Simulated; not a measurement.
Space group Pm-3m (No. 221). a = 3.604 Å, b = 3.604 Å, c = 3.604 Å, α = 90.00°, β = 90.00°, γ = 90.00°
```tsv
atom	site	symmetry	x	y	z
Y	1b	m-3m	0.5000	0.5000	0.5000
Au	1a	m-3m	0.0000	0.0000	0.0000
```

Equation of state of this YAu structure (not necessarily the ground state), with shape and atoms relaxed at each volume where symmetry leaves them free. It has no gap at any of these volumes. Level of theory: DFT PBE, scalar-relativistic, plane waves, PAW.

Cutoff 420 eV; k points 12×12×12 on the computed 2-atom cell (Γ-centred); Gaussian smearing, width 0.10 eV; no spin polarisation.

| V (Å³/atom) | E − E(largest V) (meV/atom) | P (GPa) |
| --- | --- | --- |
| 20.605 | 61.51 | 14.70 |
| 21.308 | 7.39 | 10.08 |
| 22.010 | -28.00 | 6.15 |
| 22.713 | -47.50 | 2.82 |
| 23.415 | -53.49 | -0.01 |
| 24.118 | -48.02 | -2.41 |
| 24.820 | -32.82 | -4.43 |
| 25.757 | 0.00 | -6.65 |

**Question.** Fit a third-order Birch–Murnaghan equation to E(V).

**Answer.** V0 = 23.41 Å³/atom, B0 = 87 GPa, B0' = 4.4.

Spin-orbit coupling is left out, which matters for the bands of heavy elements.

Time and hardware: 8 of the runs behind this (inputs of 2 atoms) needed 3.1 to 49 s of wall time each (median 4.1 s), on one thread of Intel Xeon at 2.5 GHz (Skylake/Cascade Lake), where recorded. Some hosts were shared, so the times are rough. The program was a development build.
